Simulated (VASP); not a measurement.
The system is Te2Pd (Merenskyite).

```
Te Pd
1.0
     4.10100    0.00000    0.00000
    -2.05050    3.55157    0.00000
     0.00000    0.00000    5.10108
Te Pd
2 1
Direct
  0.33333 0.66667 0.27243
  0.66667 0.33333 0.72757
  0.00000 0.00000 0.00000
```

The cell isn't the ideal one: a relaxed cell with its volume scaled by 1.04.

- Program: VASP 6.6.1
- Task: relaxation of shape and atoms at fixed volume
- Functional: PBE
- Dispersion: D3(BJ)
- Potentials or basis: VASP PAW PBE potentials, release 64 (Te, Pd)
- Cutoff: 600 eV
- k mesh: 12 × 12 × 7
- Occupations: methfessel-paxton, width 0.1 eV
- Spin: no spin polarisation

At the start: pressure -3.3 GPa; volume 24.77 Å³/atom.

Q: Where does the relaxation end?

A: Over 4 steps the energy falls by 2.7 meV/atom; space group P-3m1 (No. 164, to 0.05 Å).

Step by step:
```tsv
step	energy change (eV)	largest force (eV/Å)	pressure (GPa)
1	0.0000	0.2243	-3.28
2	-0.0047	0.1473	-2.99
3	-0.0080	0.0195	-2.48
4	-0.0081	0.0006	-2.41
```

Final structure:
```xyz
3
Lattice="4.0843 0.0000 0.0000 -2.0422 3.5371 0.0000 0.0000 0.0000 5.1428" Properties=species:S:1:pos:R:3 pbc="T T T"
Te    0.0000    2.3581    1.3702
Te    2.0422    1.1790    3.7726
Pd    0.0000    0.0000    0.0000
```

Caveat: pairwise dispersion overbinds metals, which lowers pressure and volume.

Time and hardware: the PBE+D3(BJ) relaxation behind this (3 atoms in its input) took 3 min on one MPI rank of Intel Xeon 6975P-C (Granite Rapids). Launch command: `mpirun -np 1 vasp_std > vasp.out`. The host was shared, so the time is rough.
